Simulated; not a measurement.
Structure: a 6-atom cell of PbIF from a published structure, at its r2SCAN+rVV10 minimum. The symmetry is P4/nmm (No. 129, tetragonal); conventional cell a = 4.211 Å, c = 8.893 Å, 26.29 Å³ an atom. Pb has 4 F at 2.55 Å and 4 I at 3.36 Å; I has 4 Pb at 3.36 Å; F has 4 Pb at 2.55 Å.

```cif
data_structure
_symmetry_space_group_name_H-M 'P4/nmm:1'
_symmetry_Int_Tables_number 129
_cell_length_a 4.2113
_cell_length_b 4.2113
_cell_length_c 8.8930
_cell_angle_alpha 90.000
_cell_angle_beta 90.000
_cell_angle_gamma 90.000
_cell_volume 157.72
loop_
_atom_site_label
_atom_site_type_symbol
_atom_site_symmetry_multiplicity
_atom_site_Wyckoff_symbol
_atom_site_fract_x
_atom_site_fract_y
_atom_site_fract_z
_atom_site_occupancy
Pb1 Pb 2 c 0.50000 0.00000 0.16085 1
I1 I 2 c 0.50000 0.00000 0.66529 1
F1 F 2 a 0.00000 0.00000 0.00000 1
```

4 runs of a PAW code on this cell differ in the functional (and in the settings that go with it). Levels are in eV from each run's valence top; v1 is the last filled band, c1 the first empty one.

Run A, mean stress +0.9 GPa (compression positive):
```
point     v5     v3     v1    c1    c2    c3
    Γ  -1.15  -0.85  -0.31  3.11  4.44  6.27
    X  -1.80  -0.62  -0.47  4.57  4.57  5.17
    M  -3.11  -2.04  -1.00  3.87  3.87  4.86
    Z  -1.29  -0.70   0.00  2.70  4.40  6.02
```

Run B, mean stress +1.3 GPa (compression positive):
```
point     v5     v3     v1    c1    c2    c3
    Γ  -1.21  -0.89  -0.32  3.70  5.04  6.91
    X  -1.90  -0.64  -0.49  5.10  5.10  5.78
    M  -3.27  -2.15  -1.05  4.44  4.44  5.49
    Z  -1.34  -0.73   0.00  3.28  4.97  6.66
```

Run C, mean stress -2.5 GPa (compression positive):
```
point     v5     v3     v1    c1    c2    c3
    Γ  -1.07  -0.81  -0.31  1.98  3.27  5.03
    X  -1.69  -0.64  -0.42  3.38  3.38  4.04
    M  -2.99  -1.87  -0.89  2.76  2.76  3.73
    Z  -1.22  -0.63   0.00  1.61  3.14  4.81
```

Run D, mean stress +1.0 GPa (compression positive):
```
point     v5     v3     v1    c1    c2    c3
    Γ  -1.10  -0.82  -0.29  2.57  3.88  5.66
    X  -1.70  -0.60  -0.45  4.02  4.02  4.60
    M  -2.99  -1.93  -0.94  3.33  3.33  4.28
    Z  -1.24  -0.67   0.00  2.18  3.84  5.42
```

Q: Match the runs to LDA, r2SCAN, r2SCANh, PBE0.

A: A is r2SCANh, B is PBE0, C is LDA, D is r2SCAN. In order of the gap: LDA 1.61, r2SCAN 2.18, r2SCANh 2.70, PBE0 3.28 eV.

Spin-unpolarised calculation; the starting structure is a published one, and the numbers are computed.

Spin-orbit coupling is left out; in compounds of Pb, Bi, Tl or Hg it can lower a gap by up to about 1 eV, split its edges or invert the bands.

The program warns that its thresholds are loose for a hybrid's stress.

The meshes of the hybrids are coarse, so their gaps aren't converged to the digits shown.

Run times: 7 timed runs behind this (inputs of 6 atoms) took 6.1 to 99 s of wall time each (median 29 s), on 2 threads of AMD EPYC 7R13 (Zen 3), plus one NVIDIA H100 GPU for 2 of the runs. For example: LDA single point, 6.1 s on 2 threads; PBE band structure, 12 s on 2 threads; r2SCAN single point, 14 s on 2 threads; PBE0 single point, 56 s on one NVIDIA H100 GPU, with 2 threads; r2SCANh single point, 74 s on one NVIDIA H100 GPU, with 2 threads; r2SCAN+rVV10 relaxation, 99 s on 2 threads. Launch command of the longest: `dft run input.yaml --threads 2 --pin off --max-ram 29491MiB --backend cpu --events-out ev --progress --plain --runs-dir out`. Each time covers all that its run computed. The hosts were shared, and the program was a development build.
